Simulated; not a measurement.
All numbers below come from DFT PBE, scalar-relativistic, plane waves, PAW. All cells share a 420 eV cutoff and Γ-centred k meshes spaced at most about 0.3 Å⁻¹ (2π included). No spin polarisation.

These are static total energies at zero pressure.

Two relaxed structures of SnS2:

A.

```
CELL_PARAMETERS angstrom
3.78696 0.00000 0.00000
0.00000 3.78696 0.00000
0.00000 0.00000 6.76974
ATOMIC_POSITIONS crystal
Sn 0.00000 0.00000 0.00000
S 0.00000 0.50000 0.22723
S 0.50000 0.00000 0.77277
```

B.

```
CELL_PARAMETERS angstrom
1.85143 1.06892 7.03170
-1.85143 1.06892 7.03170
0.00000 -2.13785 7.03170
ATOMIC_POSITIONS crystal
Sn 0.00000 0.00000 0.00000
S 0.26329 0.26329 0.26329
S 0.73671 0.73671 0.73671
```

**Question.** Which would you expect to be lower, and how large is the difference?

**Answer.** B is lower, by 83 meV/atom. A has space group P-4m2 (No. 115), 32.4 Å³/atom and a gap of 1.13 eV on its mesh; B has the cadmium chloride type, space group R-3m (No. 166), 27.8 Å³/atom and a gap of 1.47 eV. Counting S atoms around Sn (those within 1.25 times the shortest such distance or 1.15 times the sum of covalent radii, 1.27 where that leaves under three), A has Sn 4 and B has Sn 6. Both come from invented guesses. Shaken at random and relaxed again, A came back. Shaken at random and relaxed again, B came back. The lowest form computed isn't among them: it has the cadmium iodide type, space group P-3m1 (No. 164), 27.5 Å³/atom, is reached from a measured cell (COD) and lies under 1 meV/atom below the best shown. Checks on A: phonons real on a 2×2×1 q mesh, imaginary between its points (to 27i cm⁻¹, which can come from the interpolation).

Weakly bound directions are ill-defined at this level, which has no dispersion term (P-4m2, R-3m), and this can change margins and order among such cells. Kohn–Sham gaps at this level usually fall short of measured ones. Some structure types and database cells were kept out of the candidates from the start, so a known form may be missing.
